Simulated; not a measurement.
TaF₃: strain energy, fitted

TaF₃, Pm-3m, a = 4.076 Å. The structure is a COD entry; whether it is the stable form wasn't checked. The program: PBEsol, PAW, 420 eV, Γ-centred 14×14×14 mesh on 4 atoms, Gaussian smearing 0.10 eV; no spin polarisation. Series: equal strain along all axes, cell held, atoms fixed by symmetry; x is the strain in per cent. y is the free energy over the unstrained cell, V0 = 16.923 Å³/atom.

| x (%) | y (meV/atom) |
| --- | --- |
| -6.0 | ? |
| -4.0 | 101.71 |
| -2.0 | 23.70 |
| 0.0 | 0.00 |
| 2.0 | 20.45 |
| 4.0 | 76.41 |
| 6.0 | 160.62 |

Task: Fit y = c2 x² + c3 x³ to the other rows, turn c2 into a modulus, and predict the missing energy.

Result: Least squares on the rows shown. y = 5.5859 x² − 0.18894 x³. In eV per unit strain² c2 is 55.86; the stiffness is B for this strain (E = 9/2 B V0 ε², shape held): 2 × 55.86 × 160.2 / (9 × 16.923) = 118 GPa. At x = -6.0 the fit asked for gives 241.90 meV/atom. The run gave 246.12 meV/atom, so the fit is 4.22 meV/atom too low, 1.7 % of the span of the series, against an rms of 0.47 meV/atom on the fitted rows. The row lies outside the fitted range. With a term in x⁴ added, a fit to the same known rows predicts 246.04 meV/atom, so most of the miss is curvature that the known rows already hold.

Spin–orbit coupling is left out, which can shift energies with elements as heavy as these.

Cost: 7 of the runs behind this (PBEsol single point; inputs of 4 atoms) needed 9.4 to 13 s of wall time each (median 10 s), on one thread of Arm Neoverse V1. Launch command: `dft run input.yaml --threads 1 --pin off --max-ram 2560MiB --backend cpu --events-out ev --progress --plain --runs-dir out`. The hosts were shared, and the program was a development build.
